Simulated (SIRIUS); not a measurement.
## GeSe under changes of volume

One of the cells (22.151 Å³/atom); the others are scaled copies at fixed shape and fractional positions:

```
Se Ge
1.0
     0.00000    2.80845    2.80845
     2.80845    0.00000    2.80845
     2.80845    2.80845    0.00000
Se Ge
1 1
Direct
  0.50000 0.50000 0.50000
  0.00000 0.00000 0.00000
```

Measurements of this composition are mostly on another form, of space group No. 62.

* Program: SIRIUS 7.12.0
* Functional: PBEsol
* Potentials or basis: all-electron FP-LAPW
* Cutoff: 167 eV
* Basis: apw+lo standard
* k mesh: 8 × 8 × 8
* Occupations: fermi-dirac, width 0.05 eV
* Spin: no spin polarisation

```csv
volume (Å³/atom),energy over the lowest point (meV/atom),gap on the mesh (eV)
20.822,3.97,0.42
21.265,0.15,0.34
21.708,0.00,0.27
22.151,?,?
22.594,10.23,0.14
23.037,20.13,0.07
23.481,32.57,0.02
```

Problem. What does the run at 22.151 Å³/atom give?

Solution. Energy over the lowest point 3.54 meV/atom; gap on the mesh 0.20 eV.

Worked out: A Birch-Murnaghan fit of order 3 (a polynomial in V^(-2/3)) to the other rows has its minimum at 21.49 Å³/atom with B0 = V·E''(V) = 65 GPa and B' = 3.0. It gives 3.53 meV/atom at 22.151 Å³/atom, against the run's 3.54.

Energies are extrapolated to zero smearing.

A mesh can miss the band edges. Spin-orbit coupling on Ge, Se is left out.

Time and hardware: 7 timed runs behind this (PBEsol equation of state; inputs of 2 atoms) needed 37 to 44 s of wall time each (median 42 s), on one thread of Arm Neoverse V2. The hosts were shared with other jobs.
